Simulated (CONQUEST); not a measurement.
## PbI2 under changes of volume

One of the cells (41.788 Å³/atom); the others are scaled copies at fixed shape and fractional positions:

```
Pb I
1.0
     4.55500    0.00000    0.00000
     0.00000    6.97700    0.00000
     0.00000    0.00000    7.88949
Pb I
2 4
Direct
  0.00000 0.00000 0.00000
  0.50000 0.00000 0.50000
  0.00000 0.73500 0.33333
  0.50000 0.73500 0.83333
  0.00000 0.26500 0.66667
  0.50000 0.26500 0.16667
```

```yaml
Program: CONQUEST 1.3
Functional: PBE
Potentials_or_basis: PseudoDojo NC PBE, SZ, grid of 48 × 72 × 80 points
k_mesh: 6 × 4 × 4
Occupations: fermi-dirac, width 0.05 eV
Spin: no spin polarisation
```

```csv
volume (Å³/atom),energy over the lowest point (meV/atom),pressure (GPa),gap on the mesh (eV),largest force (eV/Å)
39.281,?,?,?,?
40.117,97.95,6.0,2.27,1.063
40.953,69.50,5.0,2.27,0.903
41.788,45.94,4.1,2.27,0.744
42.624,26.81,3.3,2.26,0.603
43.460,11.63,2.6,2.26,0.475
44.296,0.00,1.9,2.25,0.347
```

Q: What does the run at 39.281 Å³/atom give?

A: Energy over the lowest point 131.79 meV/atom; pressure 7.0 GPa; gap on the mesh 2.27 eV; largest force 1.244 eV/Å.

Worked out: A Birch-Murnaghan fit of order 3 (a polynomial in V^(-2/3)) to the other rows has no minimum within the range. It gives 131.90 meV/atom at 39.281 Å³/atom, against the run's 131.79, and -dE/dV = 7.1 GPa, against 7.0. 

Energies are extrapolated to zero smearing.

Caveats: the atomic basis is small; spin-orbit coupling is left out, which as a rule narrows the gap of such compounds by several tenths of an eV; this functional lacks dispersion, which binds the layers, so the pressure and a relaxed spacing across them are unreliable; the basis of atomic orbitals isn't converged, which shifts pressures, moduli and gaps; forces of over 1 eV/Å show positions far from the minimum, so gaps and moduli don't describe the material at rest (some runs).

A mesh can miss the band edges.

Cost: 7 timed runs behind this (PBE equation of state) took 10 to 11 s of wall time each (median 10 s), on one thread of Intel Xeon 6975P-C (Granite Rapids). Launch command: `OMP_NUM_THREADS=1 Conquest`. The hosts were shared with other jobs, which can slow a run.
